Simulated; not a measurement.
SnPt3:

```
CELL_PARAMETERS angstrom
4.00000 0.00000 0.00000
0.00000 4.00000 0.00000
0.00000 0.00000 4.00000
ATOMIC_POSITIONS crystal
Pt 0.50000 0.50000 0.00000
Pt 0.50000 0.00000 0.50000
Pt 0.00000 0.50000 0.50000
Sn 0.00000 0.00000 0.00000
```

```yaml
Program: an electronic-structure code
Task: single point
Functional: PBE
Potentials_or_basis: built-in PAW
Cutoff: "420 eV (not typed: the program's choice for these potentials)"
k_mesh: 7 × 7 × 7
Occupations: fermi-dirac, width 0.05 eV
Spin: no spin polarisation
```

On this cell: pressure 10.1 GPa; largest force zero by symmetry; band gap on the k mesh none (metal or under the smearing width).

The same run follows on a disturbed copy (atoms moved at random, drawn with an rms of 0.05 Å):

```
Pt Sn
1.0
     4.00000    0.00000    0.00000
     0.00000    4.00000    0.00000
     0.00000    0.00000    4.00000
Pt Sn
3 1
Cartesian
  2.0216 1.9885 0.0463
  2.0293 0.0312 2.0172
  0.0097 2.0185 1.9713
  -0.0273 0.0172 -0.0333
```

Task: What changes?

Result: The energy (extrapolated to zero smearing) moves by +9.8 meV/atom; pressure 10.6 GPa; largest force 0.727 eV/Å; band gap on the k mesh none (metal or under the smearing width).

Forces in eV/Å, atoms in the order of the input:
```
Pt  -0.309  0.352 -0.555
Pt  -0.365 -0.347  0.068
Pt   0.282  0.142  0.393
Sn   0.392 -0.146  0.095
```

Stress tensor (GPa, compression positive):
```
10.69 -0.09  0.27
-0.09 10.30 -0.06
 0.27 -0.06 10.72
```

Time and hardware: of two timed runs behind this (PBE single point; inputs of 4 atoms), the shorter took 5.5 s of wall time and the longer 16 s, on 2 threads of Intel Xeon at 2.8 GHz (Skylake/Cascade Lake). Launch command: `dft run input.yaml --threads 2 --pin off --max-ram 5120MiB --backend cpu --events-out ev --progress --plain --runs-dir out`. The hosts were shared, so the times are rough. The program was a development build.
